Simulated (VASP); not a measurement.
# TiNi: energy along a vibration (SMASS = -2)

TiNi, P4mm (no. 99), 2 atoms in the cell. PBEsol, energy along a line of displacements; PAW potentials Ni, Ti_sv (PBE set).

Space group without the displacement: Pm-3m (no. 221); Mode: optical mode at Gamma along x; Step along the mode (Å): 0.02.

## Input

INCAR:
```
GGA      = PS             # functional
PREC     = Accurate       # precision mode
ENCUT    = 420            # plane-wave cutoff, eV
EDIFF    = 1E-7           # SCF threshold, eV
ALGO     = Normal         # electronic algorithm
LREAL    = F              # projectors in reciprocal space
LASPH    = T              # aspherical terms in the spheres
ISMEAR   = 1              # smearing method
SIGMA    = 0.15           # smearing width, eV
ISYM     = 0            
LWAVE    = F              # write WAVECAR
LCHARG   = F              # write CHGCAR
IBRION   = 0              # ionic algorithm
SMASS    = -2           
POTIM    = 1              # step
NSW      = 9              # ionic steps
NELMIN   = 4            
IWAVPR   = 11           
KPAR     = 2            
ISPIN    = 2              # spin polarisation
MAGMOM   = 1 1            # initial moments
```

KPOINTS:
```
Automatic mesh
0
Gamma
  13 13 13
  0 0 0
```

POSCAR:
```
TiNi
1.0
    2.9880661300      0.0000000000      0.0000000000
    0.0000000000      2.9880661300      0.0000000000
    0.0000000000      0.0000000000      2.9880661300
Ni Ti
1 1
Direct
   -0.0120265248      0.0000000000      0.0000000000
    0.5147466444      0.5000000000      0.5000000000

    0.0089840128   0.0000000000   0.0000000000
   -0.0110159872   0.0000000000   0.0000000000
```

Commands:
```
cat potpaw_PBE.64/Ni/POTCAR potpaw_PBE.64/Ti_sv/POTCAR > POTCAR
mpirun -np 2 vasp_std > vasp.out
```

## Result

- Harmonic frequency (THz, negative if unstable): 6.18
- Force constant (eV/Å²): 4.13
- Cubic term (eV/Å³): 0.0
- Quartic term (eV/Å⁴): 0

Energy along the mode:

| Displacement (Å) | Energy (meV) |
|---|---|
| -0.080 | 13.211 |
| -0.060 | 7.430 |
| -0.040 | 3.303 |
| -0.020 | 0.827 |
| 0.000 | 0.000 |
| 0.020 | 0.827 |
| 0.040 | 3.303 |
| 0.060 | 7.430 |
| 0.080 | 13.211 |

OSZICAR:
```
N       E                     dE             d eps       ncg     rms          rms(c)
DAV:   1     0.147877520734E+03    0.14788E+03   -0.10050E+04 71608   0.156E+03
DAV:   2    -0.505424986647E+01   -0.15293E+03   -0.15007E+03 75856   0.361E+02
DAV:   3    -0.171204275707E+02   -0.12066E+02   -0.11958E+02116904   0.966E+01
DAV:   4    -0.175484621365E+02   -0.42803E+00   -0.42701E+00 81120   0.151E+01
DAV:   5    -0.175635540095E+02   -0.15092E-01   -0.15090E-01 98600   0.260E+00    0.152E+01
DAV:   6    -0.163395668075E+02    0.12240E+01   -0.19718E+01 76200   0.692E+01    0.102E+01
DAV:   7    -0.163390492650E+02    0.51754E-03   -0.15862E+01 91072   0.537E+01    0.148E+01
DAV:   8    -0.152077364307E+02    0.11313E+01   -0.89614E+00 95648   0.339E+01    0.198E+00
DAV:   9    -0.151871399509E+02    0.20596E-01   -0.29983E-01101256   0.739E+00    0.127E+00
DAV:  10    -0.151884098353E+02   -0.12699E-02   -0.37108E-02 81128   0.200E+00    0.839E-01
DAV:  11    -0.151868627697E+02    0.15471E-02   -0.85591E-03100200   0.123E+00    0.315E-01
DAV:  12    -0.151865216403E+02    0.34113E-03   -0.12923E-03 94448   0.372E-01    0.166E-01
[... left out ...]
       N       E                     dE             d eps       ncg     rms          rms(c)
DAV:   1    -0.151825550579E+02    0.95880E-02   -0.73461E-01 86528   0.163E+01    0.144E-01
DAV:   2    -0.151863873243E+02   -0.38323E-02   -0.40032E-02 70400   0.222E+00    0.842E-02
DAV:   3    -0.151864825621E+02   -0.95238E-04   -0.12054E-03 94696   0.531E-01    0.116E-01
DAV:   4    -0.151863734381E+02    0.10912E-03   -0.48399E-04 90248   0.327E-01    0.353E-02
DAV:   5    -0.151863619448E+02    0.11493E-04   -0.20398E-05 88912   0.582E-02    0.501E-03
DAV:   6    -0.151863617601E+02    0.18467E-06   -0.18710E-06 87376   0.223E-02    0.155E-03
DAV:   7    -0.151863617363E+02    0.23860E-07   -0.12438E-07 45904   0.730E-03
      9 T=  4228. E= -.14639784E+02 F= -.15186362E+02 E0= -.15187402E+02  EK= 0.54658E+00 SP= 0.00E+00 SK= 0.00E+00 mag=     -0.000
```

VASP 6.6.1 took 1639 s on 2 cores (AMD EPYC 7R43 (Zen 3)), a shared host.
